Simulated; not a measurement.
**MnI2: the effect of functional**

MnI2:

```
I Mn
1.0
     4.13208    0.00000    0.00000
    -2.06604    3.57849    0.00000
     0.00000    0.00000    6.77423
I Mn
2 1
Cartesian
  2.0660 1.1928 5.0807
  0.0000 2.3857 1.6936
  0.0000 0.0000 0.0000
```

The cell isn't the ideal one: volume scaled by 0.98.

Alike in all runs:

| Quantity | Value |
| --- | --- |
| Program | unnamed code |
| Task | single point |
| Potentials or basis | built-in PAW |
| k mesh | 7 × 7 × 4 |
| Occupations | fermi-dirac, width 0.05 eV |
| Spin | collinear spin, ferromagnetic start |
| Starting moments | [0.0, 0.0, 4.0] μB |

```csv
functional,cutoff,gap on the mesh (eV),pressure (GPa),largest force (eV/Å)
r2SCAN,500 eV (not typed: the program's choice for these potentials),2.06,0.1,0.27
LDA,420 eV (not typed: the program's choice for these potentials),0.82,-3.5,0.58
PBEsol,420 eV (not typed: the program's choice for these potentials),?,?,?
```

Q: What does the run with functional PBEsol give?

A: gap on the mesh 1.05 eV; pressure -2.0 GPa; largest force 0.45 eV/Å.

Caveats: odd divisions of the mesh miss points on the zone boundary, where band edges often lie, so the gap on the mesh can be too wide; spin-orbit coupling is left out, which moves the levels of the heavy elements; the cell's inner coordinates are idealised or old, which leaves forces on the atoms; the PAW data sets come from PBE, with cores solved anew for the run's functional, which leaves a small shift of forces and pressure; the magnetic or orbital state may not be the lowest (some runs); this functional lacks dispersion, which binds the layers, so the pressure and a relaxed spacing across them are unreliable (some runs).

A k mesh can miss the band edges.

Runs at the PBE level aren't shown here.

Wall time of the runs with 3 atoms in the input: PBEsol single point, 7.9 s; LDA single point, 8 s; r2SCAN single point, 18 s. They ran on 2 threads of Intel Xeon at 2.7 GHz. Launch command: `dft run input.yaml --threads 2 --pin off --max-ram 5632MiB --backend cpu --events-out ev --progress --plain --runs-dir out`. The times give a sense of scale, and aren't a controlled comparison. The hosts were shared with other jobs. The program was a development build.
